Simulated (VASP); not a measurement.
Input of a VASP 6.6.1 run:

INCAR

```
SYSTEM = InP
PREC = Accurate
ENCUT = 520
EDIFF = 1E-6
ISMEAR = 0
SIGMA = 0.05
LREAL = .FALSE.
LASPH = .TRUE.
NELM = 100
ALGO = Normal
ISIF = 2
LWAVE = .FALSE.
LCHARG = .TRUE.
GGA = PE
LELF = .TRUE.
LVHAR = .TRUE.
NBANDS = 16
```

File KPOINTS:

```
Automatic mesh
0
G
  10 10 10
  0 0 0
```

Contents of POSCAR:

```
InP
1.0
   -0.1401051794      2.8621486645      2.8621486645
    2.8621486645     -0.1401051794      2.8621486645
    2.8621486645      2.8621486645     -0.1401051794
In P
1 1
Direct
    0.0000000000      0.0000000000      0.0000000000
    0.7500000000      0.7500000000      0.7500000000
```

Potentials or basis: VASP PAW PBE potentials, release 64 (In_d, P).

The run is started by

```console
$ cat potpaw_PBE.64/In_d/POTCAR potpaw_PBE.64/P/POTCAR > POTCAR
$ mpirun -np 1 vasp_std > vasp.out
```

Task: Predict the pressure.

Result: 3.9 GPa.

Task: Predict the band gap on the k mesh.

Result: 0.58 eV, direct.

Forces on the atoms (eV/Å):
```
In   0.533  0.533  0.533
P   -0.533 -0.533 -0.533
```

Caveat: spin-orbit coupling is left out, which moves the levels of the heavy elements. Expect the measured gap to be larger: semilocal functionals such as PBE lack the derivative discontinuity.

Time and hardware: the PBE single point behind this (2 atoms in its input) took 46 s (wall time) on one MPI rank of AMD EPYC 9R45 (Zen 5). The host was shared with other jobs.
